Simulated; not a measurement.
The elements of this relaxed crystal are hidden behind letters.

```
lattice vectors (Å)
   4.9489    0.0000    0.0000
   0.0000    4.9489    0.0000
   0.0000    0.0000    4.9489
fractional positions
X 0.0000 0.5000 0.5000
X 0.5000 0.5000 0.0000
X 0.5000 0.0000 0.5000
X 0.0000 0.0000 0.0000
Z 0.4128 0.0872 0.9128
Z 0.0872 0.9128 0.4128
Z 0.9128 0.4128 0.0872
Z 0.5872 0.5872 0.5872
Z 0.4128 0.4128 0.4128
Z 0.0872 0.5872 0.9128
Z 0.9128 0.0872 0.5872
Z 0.5872 0.9128 0.0872
```

All numbers below come from DFT PBE, scalar-relativistic, plane waves, PAW. The final run on the 12-atom cell used 420 eV, a Γ-centred 6×6×6 mesh, 0.02 eV smearing and no spin polarisation.

```
Space group                               : Pa-3 (No. 205)
Conventional cell                         : a = 4.949 Å
Volume per atom                           : 10.10 Å³
Density                                   : 5.34 g/cm³
Energy over the elements                  : −0.713 eV/atom
Gap on the 6×6×6 mesh of the 12-atom cell : 2.21 eV
```

Energies are uncorrected and count from the elements' standard states at the same level.

Q: X is a d-block element of period 4 and Z is a p-block element of period 2. Which elements are they?

A: X = Zn, Z = O, so the formula is ZnO2, here in the pyrite type. Density times volume gives a mean mass of 5.34 × 10.10/1.6605 = 32.5 u per atom, and this set has 32.5 u. Among the elements that the hints allow, noble gases aside, only these give it. Around Zn lie 6 O at 2.13 Å; O is surrounded by 1 O at 1.49 Å and 3 Zn at 2.13 Å.

Kohn–Sham gaps at this level usually fall short of measured ones. A later test with randomly moved atoms came back to the same energy, though modes that don't fit the test's cell weren't probed.

Wall time of the runs with 12 atoms in the input, where recorded: PBE single point, 2.7 s; PBE cell relaxation, 27 s. They ran on one thread of Intel Xeon 6975P-C (Granite Rapids). Launch command: `dft run input.yaml --threads 1 --pin off --max-ram 2560MiB --backend cpu --events-out ev --progress --plain --runs-dir out`. Each time covers all that its run computed. The hosts were shared, and the program was a development build.
